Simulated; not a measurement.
# AgAu (P-6m2): equation of state

Aim: energy against volume of AgAu in PBEsol, for its equilibrium volume and stiffness.

Everything below comes from runs of the program. Logs are shortened: lines on timing, memory, paths and dates and some standing lists are left out, and cuts for length are marked.

**1. The crystal as given**

The structure is hexagonal, space group P-6m2 (No. 187). The conventional cell has a = 2.935 Å, b = 2.935 Å, c = 4.697 Å, α = 90.00°, β = 90.00°, γ = 120.00°. Au (site symmetry -6m2) is surrounded by 6 Ag at 2.90 Å and 6 Au at 2.94 Å. Ag (site symmetry -6m2) has 6 Au at 2.90 Å and 6 Ag at 2.94 Å as nearest neighbours.

The cell comes from a database or a generator and needn't be the stable form of this composition.

**2. Equation of state, PBEsol**

Potentials or basis: all-electron LAPW, scalar-relativistic.

No new run: the results of the series are fitted here.

What came out:

```yaml
Equilibrium_volume: 16.86 Å³/atom
Bulk_modulus_at_fixed_shape_and_positions: 141 GPa
Pressure_derivative_of_the_bulk_modulus: 5.6
```

Energy against volume, from the lowest point:
```tsv
volume (Å³/atom)	energy (meV/atom)
16.470	4.11
16.821	0.00
17.171	2.43
17.522	10.53
17.872	23.57
18.223	40.92
18.573	62.01
```

Caveat: the cell was scaled at fixed shape and fractional positions, which overstates the stiffness of a crystal with free parameters, most of all of layers and chains.

Cost: the PBEsol equation of state behind this (2 atoms in its input) needed 4.5 min on one thread of Arm Neoverse V2. The host was shared, so the time is rough. The program was a development build.
